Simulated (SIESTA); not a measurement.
Runs of SIESTA 5.4.2 on BeSe. Symmetry: F-43m, No. 216, cubic system. Conventional cell: a = 5.070 Å, b = 5.070 Å, c = 5.070 Å, α = 90.00°, β = 90.00°, γ = 90.00°. Around Se (site symmetry -43m) lie 4 Be at 2.20 Å. Around Be (site symmetry -43m) lie 4 Se at 2.20 Å. 

```csv
task,potentials or basis,cell,k mesh,displacement,polarization grid,optimiser,force tolerance,stress tolerance (GPa),grid cutoff,gap on the mesh (eV),pressure (GPa)
band structure,"PseudoDojo 0.5 standard (PBE files), DZP (energy shift 0.003 Ry; two zetas on semicore shells)",as given,9 × 9 × 9,-,-,-,-,-,800 Ry,2.85,4.5
band structure,"PseudoDojo 0.4 standard (PBE files), DZP (energy shift 0.003 Ry; two zetas on semicore shells)",as given,9 × 9 × 9,-,-,-,-,-,800 Ry,2.85,4.5
band structure,"unnamed code (PBE files), DZP (energy shift 0.003 Ry; two zetas on semicore shells)",as given,9 × 9 × 9,-,-,-,-,-,800 Ry,(b),8.0
band structure,"SPMS 1.0 (PBE files) or PseudoDojo by element, DZP (energy shift 0.003 Ry; two zetas on semicore shells)",as given,9 × 9 × 9,-,-,-,-,-,800 Ry,2.93,5.4
band structure,"PseudoDojo 0.4 stringent (PBE files), DZP (energy shift 0.003 Ry; two zetas on semicore shells)",as given,9 × 9 × 9,-,-,-,-,-,800 Ry,3.53,6.3
relaxation of cell and atoms,"PseudoDojo 0.4 standard (PBE files), DZP (energy shift 0.003 Ry; two zetas on semicore shells)",relaxed,7 × 7 × 7,-,-,Broyden,0.01 eV/Å,0.05,1200 Ry,3.01,0.0
band structure,"SG15 1.2 (PBE files) or PseudoDojo by element, DZP (energy shift 0.003 Ry; two zetas on semicore shells)",as given,9 × 9 × 9,-,-,-,-,-,800 Ry,2.54,(a)
```

Alike in all rows: level PBE; no spin polarisation; smearing fermi-dirac 0.05 eV; energy shift 0.003 Ry.

Estimate the missing entries.

(a) 1.9; (b) 2.92.

Caveats: the basis of atomic orbitals isn't converged, which shifts pressures, moduli and gaps; short orbitals over semicore shells can move pressures by several GPa (some runs); the valence orbitals were made in a potential fitted to the semicore shell under them, which widens gaps by tenths of an eV or more (some runs); an odd mesh through Γ misses points on the zone boundary, where band edges often lie (some runs); the mesh misses the band edges, which the band path finds closer together (some runs).

A k mesh can miss the band edges, and the runs leave out spin-orbit coupling on Se.

The runs don't all hold the same shells in valence.

Wall time of the runs with 2 atoms in the input: PBE band structure (6 runs), 41 to 69 s each; PBE cell relaxation, 9.4 min. They ran on one thread of Intel Xeon Platinum 8375C (Ice Lake). Launch command of the longest: `siesta BeSe.fdf > BeSe.out 2>&1`. The times give a sense of scale, and aren't a controlled comparison. The hosts were shared with other jobs.
